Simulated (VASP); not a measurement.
**TbCd in VASP: convergence with ENCUT**

Input of the first run (ENCUT 200 eV); the others differ in this setting and in those tied to it:

INCAR

```
ALGO = Fast
EDIFF = 1E-6
ENCUT = 200
GGA = CA
ISIF = 2
ISMEAR = 1
ISPIN = 2
LASPH = True
LCHARG = False
LMAXMIX = 6
LORBIT = 11
LREAL = False
LWAVE = False
MAGMOM = 6 0
NELM = 150
PREC = Accurate
SIGMA = 0.1
```

File KPOINTS:

```
k-points
0
Gamma
  5 5 5
```

Contents of POSCAR:

```
TbCd
1.0
    3.7340000000      0.0000000000      0.0000000000
    0.0000000000      3.7340000000      0.0000000000
    0.0000000000      0.0000000000      3.7340000000
Tb Cd
1 1
Direct
   -0.0001120000     -0.0047650000     -0.0007200000
    0.5008160000      0.4996930000      0.4995740000
```

Potentials or basis: VASP PAW PBE potentials, release 64 (Tb_3, Cd), 4f in core.

The run is started by

```console
$ cat potpaw_PBE.64/Tb_3/POTCAR potpaw_PBE.64/Cd/POTCAR > POTCAR
$ mpirun -np 1 vasp_std > vasp.out
```

The cell isn't the ideal one: atoms moved at random, drawn with an rms of 0.02 Å.

Hardware: 1 thread of Intel(R) Xeon(R) Platinum 8559C (Emerald Rapids) (shared host).

Problem. The values tried are 200 eV, 250 eV, 300 eV, 350 eV, 400 eV, 450 eV, 500 eV, 600 eV, 800 eV, loosest first. From which on does the energy stay within 1 meV/atom of the tightest run that finished?

Solution. From 450 eV on.

```csv
ENCUT,"energy less the tightest run, at zero smearing (meV/atom)",largest force (eV/Å),largest site moment (μB),SCF cycles,CPU time (s),peak memory (GiB)
200 eV,297.43,0.042,0.30,15,16,0.13
250 eV,5.97,0.039,0.29,15,20,0.14
300 eV,-5.29,0.038,0.29,15,22,0.16
350 eV,-3.58,0.038,0.29,15,22,0.17
400 eV,-1.16,0.038,0.29,14,22,0.18
450 eV,-0.10,0.038,0.29,15,44,0.2
500 eV,0.04,0.038,0.29,15,46,0.21
600 eV,-0.09,0.038,0.29,14,60,0.24
800 eV,0.00,0.038,0.29,15,94,0.33
```

Against the tightest run, the largest force stays within 0.005 eV/Å from 200 eV on; the largest site moment stays within 0.02 μB from 200 eV on. The tightest run that finished is the yardstick and may itself not be fully converged.

Caveat, for the tightest run too: the magnetic or orbital state may not be the lowest; the PAW data sets were made with another functional, which shifts forces and pressure a little. The state reached can hang on the start; a lower one may exist.
